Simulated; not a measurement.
**CaBi2 (Cmcm): equation of state**

One table from this session's results is given with a row withheld; the runs are named, their logs left out.

Computed with an electronic-structure code (DFT PBE, scalar-relativistic, plane waves, PAW, unless a step's input says otherwise).

### Starting point

It takes space group Cmcm (No. 63, orthorhombic). Conventional cell: a = 4.796 Å, b = 17.159 Å, c = 4.590 Å, α = 90.00°, β = 90.00°, γ = 90.00°. Ca (site symmetry m2m) has 10 Bi at 3.37 to 3.70 Å as nearest neighbours. Bi (site symmetry m2m) has 2 Bi at 3.21 Å and 4 Ca at 3.37 Å as nearest neighbours. Around Bi (site symmetry m2m) lie 6 Bi at 3.33 to 3.81 Å and 4 Ca at 3.45 to 3.55 Å.

Coordinates:

```cif
data_structure
_symmetry_space_group_name_H-M 'P 1'
_symmetry_Int_Tables_number 1
_cell_length_a 8.9085
_cell_length_b 8.9085
_cell_length_c 4.5904
_cell_angle_alpha 90.000
_cell_angle_beta 90.000
_cell_angle_gamma 148.767
_cell_volume 188.90
loop_
_atom_site_label
_atom_site_type_symbol
_atom_site_fract_x
_atom_site_fract_y
_atom_site_fract_z
_atom_site_occupancy
Ca1 Ca 0.90105 0.09895 0.75000 1
Ca2 Ca 0.09895 0.90105 0.25000 1
Bi1 Bi 0.56557 0.43443 0.75000 1
Bi2 Bi 0.43443 0.56557 0.25000 1
Bi3 Bi 0.25691 0.74309 0.75000 1
Bi4 Bi 0.74309 0.25691 0.25000 1
```

This cell comes from an earlier session at PBE: 31.483 Å³/atom at 0.01 GPa, on a 10×10×10 mesh.

Volume factors to run: 0.980, 1.020, 0.960, 1.040.

Set-up of the first run:

input.yaml

```yaml
crystal:
  lattice:
    - [2.3820641701, -8.5220645523, 0.0]
    - [2.3820641701, 8.5220645523, 0.0]
    - [0.0, 0.0, 4.559596727]
  atoms:
    - { symbol: Ca, position: [0.9010522231, 0.0989477769, 0.75] }
    - { symbol: Ca, position: [0.0989477769, 0.9010522231, 0.25] }
    - { symbol: Bi, position: [0.5655749119, 0.4344250881, 0.75] }
    - { symbol: Bi, position: [0.4344250881, 0.5655749119, 0.25] }
    - { symbol: Bi, position: [0.2569122038, 0.7430877962, 0.75] }
    - { symbol: Bi, position: [0.7430877962, 0.2569122038, 0.25] }
basis:
  ecutwfc: 420
  ecutrho_ratio: 4
kpoints:
  mp_grid: { grid: [10, 10, 10] }
hamiltonian:
  xc: pbe
scf:
  occupations: { method: gaussian, width: 0.05 }
output:
  forces: true
  stress: true
  eigenvalues: true
relax:
  f_tol: 0.01
  max_steps: 40
  cell: { stress_tol: 0.1, fix: [volume] }
```

The run is started by

```bash
$ dft run input.yaml --threads 4 --pin off --max-ram 10240MiB --backend cpu --events-out ev --progress --plain --runs-dir out
```

Steps of the session up to this table: Volume × 0.980; Volume × 1.020; At 0.960 of the relaxed volume; Scaling the volume by 1.040.

One table of the session follows, with a row left open; its other results are not shown here.

It belongs to the step «Energy and pressure against volume». 

```
volume (Å³/atom)  energy (meV/atom)  pressure (GPa)
          30.224               6.48            1.70
          30.853               1.58            0.81
          31.483               0.00            0.01
          32.113                  ?               ?
          32.742               5.41           -1.34
```

**Question.** Estimate the row for volume (Å³/atom) = 32.113.

Worked estimate for «energy (meV/atom)». A straight line through the neighbours (31.483, 0.00) and (32.742, 5.41) gives 0.00 + (5.41 − 0.00) × (32.113 − 31.483) / (32.742 − 31.483) = 2.71; a parabola fitted to 3 rows on both sides gives 1.28.

The run gave: energy (meV/atom): 1.38; pressure (GPa): -0.70. In «energy (meV/atom)» the line misses by +1.33 and the parabola by -0.10.

Wall times with 6 atoms in the input, where recorded: PBE fixed-volume relaxation (4 runs), 1.7 to 1.9 min each; PBE single point, 2.7 min. They ran on 4 threads of Arm Neoverse V1. The times give a sense of scale, and aren't a controlled comparison. The hosts were shared, so the times are rough. The program was a development build.
